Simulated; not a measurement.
Hf: the effect of functional

Hf:

```
CELL_PARAMETERS angstrom
-1.84040 1.84040 1.84040
1.84040 -1.84040 1.84040
1.84040 1.84040 -1.84040
ATOMIC_POSITIONS crystal
Hf 0.00000 0.00000 0.00000
```

This isn't the form of Hf at room conditions, which is hcp.

The cell isn't the ideal one: volume scaled by 1.06.

Alike in all runs:

* Program: an electronic-structure code
* Task: single point
* Potentials or basis: all-electron LAPW, scalar-relativistic
* Cutoff: 203 eV (chosen from the basis error)
* Basis error allowed: 0.001 eV/atom
* k mesh: 10 × 10 × 10
* Occupations: fermi-dirac, width 0.05 eV
* Spin: no spin polarisation

```csv
functional,pressure (GPa)
LDA,-16.1
PBEsol,?
r2SCAN,-10.0
```

What does the run with functional PBEsol give?

Pressure -12.9 GPa.

Wall time of the runs: LDA single point, 1.8 s; PBEsol single point, 1.9 s; r2SCAN single point, 2.5 s. They ran on one thread of AMD EPYC 9R45 (Zen 5). This isn't a like-for-like benchmark. The hosts were shared, and the program was a development build.
